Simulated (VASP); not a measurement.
# La7H16 (a cell with a defect) in VASP: further runs

One crystal, La7H16 (a cell with a defect), is run at these levels: PBE; tasks: single point.

Everything below comes from runs of VASP 6.6.1. Logs are shortened: lines on timing, memory, paths and dates and some standing lists are left out, and cuts for length are marked.

### 1 Starting point

The cell holds a defect, 23 atoms: a = 7.914 Å, b = 7.914 Å, c = 7.914 Å, α = 60.00°, β = 60.00°, γ = 60.00°.

### 2 Single point, PBE

Input file INCAR:

```
SYSTEM = La7H16
  PREC = Accurate
  ENCUT = 520
  EDIFF = 1E-6
  ISMEAR = -1
  SIGMA = 0.05
  LREAL = Auto
  LASPH = .TRUE.
  NELM = 100
  ALGO = Fast
  ISIF = 2
  LWAVE = .FALSE.
  LCHARG = .FALSE.
  GGA = PE
  NBANDS = 64
```

Input file KPOINTS:

```
Automatic mesh
0
G
  2 2 2
  0 0 0
```

Input file POSCAR:

```
La7H16
1.0
    0.0000000000      5.5962860000      5.5962860000
    5.5962860000      0.0000000000      5.5962860000
    5.5962860000      5.5962860000      0.0000000000
H La
16 7
Direct
    0.1516296701      0.1500325394      0.0479825370
    0.3782863313      0.3769213189      0.3674091174
    0.1514784091      0.1500299484      0.6502245418
    0.3782847231      0.3768214312      0.8768414445
    0.1287905050      0.6235078943      0.1238161345
    0.3905189978      0.8697470072      0.3696222816
    0.1514214070      0.5478730894      0.6503217491
    0.3784253521      0.8673921419      0.8769336485
    0.6252086652      0.1270865177      0.1236931958
    0.8710005171      0.3890492730      0.3699587548
    0.5493773013      0.1500899883      0.6500873079
    0.8691135514      0.3767384297      0.8770500650
    0.6250739330      0.6235916999      0.1236135001
    0.8710682406      0.8696446179      0.3698726262
    0.6250547238      0.6236914983      0.6270987580
    0.8713234992      0.8696134365      0.8891152990
   -0.0024474267     -0.0041294351      0.0032579643
   -0.0026079796      0.5030225403      0.0033781333
   -0.0026298692      0.5030469315      0.4961981035
    0.5047231324     -0.0040791339      0.0029859089
    0.5044199850     -0.0039209040      0.4960387121
    0.5011477255      0.4993856640     -0.0006180885
    0.5044072086      0.5031472659      0.4959214022
```

Potentials or basis: VASP PAW PBE potentials, release 64 (H, La).

Launch:

```
$ cat potpaw_PBE.64/H/POTCAR potpaw_PBE.64/La/POTCAR > POTCAR
$ mpirun -np 1 vasp_std > vasp.out
```

OUTCAR:

```text
SYSTEM = La7H16
   PREC = Accurate
   ENCUT = 520
   EDIFF = 1E-6
   ISMEAR = -1
   LREAL = Auto
   LASPH = .TRUE.
   NELM = 100
   ISIF = 2
   GGA = PE

 ion  position               nearest neighbor table
   1  0.152  0.150  0.048-
   2  0.378  0.377  0.367-
   3  0.151  0.150  0.650-
   4  0.378  0.377  0.877-
   5  0.129  0.624  0.124-
   6  0.391  0.870  0.370-
[... 15 lines left out ...]
  22  0.501  0.499  0.999-
  23  0.504  0.503  0.496-

  LATTYP: Found a face centered cubic cell.
 ALAT       =    11.1925720000

  Lattice vectors:

 A1 = (   0.0000000000,   5.5962860000,   5.5962860000)
 A2 = (   5.5962860000,   0.0000000000,   5.5962860000)
 A3 = (   5.5962860000,   5.5962860000,   0.0000000000)

Analysis of symmetry for initial positions (statically):
=====================================================================
 Subroutine PRICEL returns:
 Original cell was already a primitive cell.

 Routine SETGRP: Setting up the symmetry group for a
 face centered cubic supercell.

 Subroutine GETGRP returns: Found  1 space group operations
 (whereof  1 operations were pure point group operations)
 out of a pool of 48 trial point group operations.

The static configuration has the point symmetry C_1 .

Analysis of symmetry for dynamics (positions and initial velocities):
=====================================================================
 Subroutine PRICEL returns:
 Original cell was already a primitive cell.

 Routine SETGRP: Setting up the symmetry group for a
 face centered cubic supercell.

 Subroutine GETGRP returns: Found  1 space group operations
 (whereof  1 operations were pure point group operations)
 out of a pool of 48 trial point group operations.

The dynamic configuration has the point symmetry C_1 .

 Subroutine INISYM returns: Found  1 space group operations
 (whereof  1 operations are pure point group operations),
 and found     1 'primitive' translations

----------------------------------------------------------------------------------------

                                     Primitive cell
[... 115 lines left out ...]
   NELM   =    100;   NELMIN=  2; NELMDL= -5     # of ELM steps
   EDIFF  = 0.1E-05   stopping-criterion for ELM
   LREAL  =      T    real-space projection
   EDIFFG = 0.1E-04   stopping-criterion for IOM
   NSW    =      0    number of steps for IOM
   IBRION =     -1    ionic relax: 0-MD 1-quasi-New 2-CG
   NFREE  =      0    steps in history (QN), initial steepest desc. (CG)
   ISIF   =      2    stress and relaxation
   ISYM   =      2    0-nonsym 1-usesym 2-fastsym
   POTIM  = 0.5000    time-step for ionic-motion
   TEBEG  =    0.0;   TEEND  =   0.0 temperature during run
   PSTRESS=    0.0 pullay stress
   NELECT =      93.0000    total number of electrons
   NUPDOWN=      -1.0000    fix difference up-down
   EMIN   =  10.00;   EMAX   =-10.00  energy-range for DOS
   EFERMI =   0.00;   METHOD = LEGACY
   ISMEAR =    -1;   SIGMA  =   0.05  broadening in eV -4-tet -1-fermi 0-gaus
   EFERMI_NEDOS =   21; number of points for ismear=-14 and -15
   IALGO  =     68    algorithm
   IMIX   =      4    mixing-type and parameters
     AMIX     =   0.40;   BMIX     =  1.00
     AMIX_MAG =   1.60;   BMIX_MAG =  1.00
  volume/ion in A,a.u.               =      15.24       102.85
  Fermi-wavevector in a.u.,A,eV,Ry     =   1.051944  1.987886 15.056016  1.106586
  Thomas-Fermi vector in A             =   2.187007
   LORBIT       =      0    0 simple, 1 ext, 2 COOP (PROOUT), +10 PAW based schemes
   GGA     = PE    functional components
   LHFCALC =     F    Hartree Fock is set to
   AEXX    =    0.0000 exact exchange contribution
   IVDW    =     0    specifies the selected vdW correction
   LEPSILON=     F    determine dielectric tensor
   LRPA    =     F    only Hartree local field effects (RPA)
 non-spin polarized calculation
 RMM-DIIS sequential band-by-band and
  energy-cutoff  :      520.00
  volume of cell :      350.53
 maximum number of plane-waves:      9438
 NGX is ok and might be reduce to    60
   NGX = 29   NGY = 29   NGZ = 29

 number of electron      93.0000004 magnetization

 Free energy of the ion-electron system (eV)
  ---------------------------------------------------
  ext. energy  EPLUGINS =         0.00000000
  ---------------------------------------------------
  free energy    TOTEN  =       -99.82632049 eV

  energy without entropy =      -99.79544838  energy(sigma->0) =      -99.81088444

 E-fermi :   5.3774     XC(G=0):  -8.9010

 val. band max:        5.3388427773   @ k =   0.5000   0.5000   0.0000
 cond. band min:       5.6625048738   @ k =   0.5000   0.5000   0.5000
 fundamental gap:      0.3236620965
 Fermi energy:         5.3773945196

 k-point     1 :       0.0000    0.0000    0.0000
  band No.  band energies     occupation
      1     -27.3130      2.00000
      2     -27.2253      2.00000
      3     -27.2249      2.00000
      4     -27.2249      2.00000
      5     -27.1861      2.00000
      6     -27.1858      2.00000
[... 477 lines left out ...]
     57       7.1447      0.00000
     58       7.1478      0.00000
 [bands above 58 left out]

------------------------ aborting loop because EDIFF is reached ----------------------------------------

  FORCE on cell =-STRESS in cart. coord.  units (eV):
  Direction    XX          YY          ZZ          XY          YZ          ZX
  --------------------------------------------------------------------------------------
  -------------------------------------------------------------------------------------
  Total        6.3708880      6.3743646      6.3740756      0.0000372     -0.0001391      0.0001755
  in kB       29.1192947     29.1351854     29.1338643      0.0001702     -0.0006356      0.0008022
  external PRESSURE =      29.1294481 kB  Pullay stress =       0.0000000 kB

 VOLUME and BASIS-vectors are now :
 -----------------------------------------------------------------------------
  energy-cutoff  :      520.00
  volume of cell :      350.53
      direct lattice vectors                 reciprocal lattice vectors
     0.000000000  5.596286000  5.596286000    -0.089344969  0.089344969  0.089344969
     5.596286000  0.000000000  5.596286000     0.089344969 -0.089344969  0.089344969
     5.596286000  5.596286000  0.000000000     0.089344969  0.089344969 -0.089344969

 POSITION                                       TOTAL-FORCE (eV/Angst)
 -----------------------------------------------------------------------------------
      1.10815      1.11709      1.68819        -0.001855     -0.001163      0.002331
      4.16549      4.17312      4.22636         0.000754      0.001349     -0.000819
      4.47845      4.48656      1.68733         0.002218      0.001698      0.001848
      7.01586      7.02404      4.22579        -0.000173      0.000606      0.000305
      4.18224      1.41366      4.21008        -0.000239     -0.000526     -0.000086
      6.93586      4.25397      7.05281        -0.000679      0.000723      0.001228
[... 15 lines left out ...]
      8.38753      8.39739      5.59927         0.009408      0.002647     -0.001147
      5.59107      5.59813      5.63856         0.003972      0.002625     -0.007605
 -----------------------------------------------------------------------------------
    total drift:                               -0.001095     -0.000619      0.001626

  FREE ENERGIE OF THE ION-ELECTRON SYSTEM (eV)
  ---------------------------------------------------
  free  energy   TOTEN  =       -99.8263204927 eV

  energy  without entropy=      -99.7954483823  energy(sigma->0) =      -99.81088444
```

OSZICAR:

```text
N       E                     dE             d eps       ncg     rms          rms(c)
DAV:   1     0.123370183639E+04    0.12337E+04   -0.30015E+04  1024   0.184E+03
DAV:   2     0.317189299631E+03   -0.91651E+03   -0.87651E+03  1440   0.389E+02
[... 12 lines left out ...]
RMM:  60    -0.998263145828E+02   -0.17823E-05   -0.18106E-05  1463   0.217E-02    0.212E-02
RMM:  61    -0.998263141447E+02    0.43814E-06   -0.16725E-05  1485   0.226E-02    0.164E-02
RMM:  62    -0.998263174870E+02   -0.33423E-05   -0.15384E-05  1428   0.239E-02    0.216E-02
RMM:  63    -0.998263200181E+02   -0.25312E-05   -0.13838E-05  1416   0.202E-02    0.239E-02
RMM:  64    -0.998263199024E+02    0.11575E-06   -0.10785E-05  1360   0.212E-02    0.217E-02
RMM:  65    -0.998263211464E+02   -0.12440E-05   -0.10576E-05  1340   0.197E-02    0.212E-02
RMM:  66    -0.998263204927E+02    0.65372E-06   -0.94501E-06  1312   0.222E-02
   1 F= -.99826320E+02 E0= -.99810884E+02  d E =-.308721E-01
```

stdout:

```text
POSCAR found type information on POSCAR H La
 POSCAR found :  2 types and      23 ions
 scaLAPACK will be used
 LDA part: xc-table for (Slater+PW92), standard interpolation
 POSCAR, INCAR and KPOINTS ok, starting setup
 FFT: planning ... GRIDC
 FFT: planning ... GRID_SOFT
 FFT: planning ... GRID
 WAVECAR not read
 entering main loop
WARNING in EDDRMM: call to ZHEGV failed, returncode =   6  3     35
WARNING in EDDRMM: call to ZHEGV failed, returncode =   8  4      2
WARNING in EDDRMM: call to ZHEGV failed, returncode =   8  4     30
WARNING in EDDRMM: call to ZHEGV failed, returncode =   6  3     30
WARNING in EDDRMM: call to ZHEGV failed, returncode =   6  3     32
WARNING in EDDRMM: call to ZHEGV failed, returncode =   6  3     42
WARNING in EDDRMM: call to ZHEGV failed, returncode =   8  4     33
```

Wall time 27 min (1 thread of Intel Xeon 6975P-C (Granite Rapids), shared host); peak memory 0.56 GiB.

What came out:

```yaml
Free_energy: -99.8263 eV
Pressure: 2.9 GPa
Largest_force: 0.017 eV/Å
Band_gap_on_the_k_mesh: none (metal or under the smearing width)
```

Forces in eV/Å, atoms in the order of the input:
```
H   -0.002 -0.001  0.002
H    0.001  0.001 -0.001
H    0.002  0.002  0.002
H    0.000  0.001  0.000
H    0.000 -0.001  0.000
H   -0.001  0.001  0.001
H   -0.002  0.002 -0.002
H    0.000 -0.001  0.001
H    0.000 -0.001  0.000
H    0.001 -0.001  0.001
H    0.001 -0.003 -0.001
H    0.000 -0.001  0.000
H    0.000  0.000  0.000
H    0.000 -0.001 -0.001
H    0.001  0.001 -0.001
H    0.001  0.001 -0.001
La   0.000 -0.001  0.009
La  -0.017 -0.001  0.000
La  -0.001  0.008  0.001
La   0.003 -0.009 -0.001
La   0.001  0.000 -0.001
La   0.009  0.003 -0.001
La   0.004  0.003 -0.008
```

Caveat: the k mesh is coarse (spacing up to 0.49 Å⁻¹), so the values aren't converged. Spin-orbit coupling is left out, which matters for the levels of La.

(Part 1 of 2 ends here.)
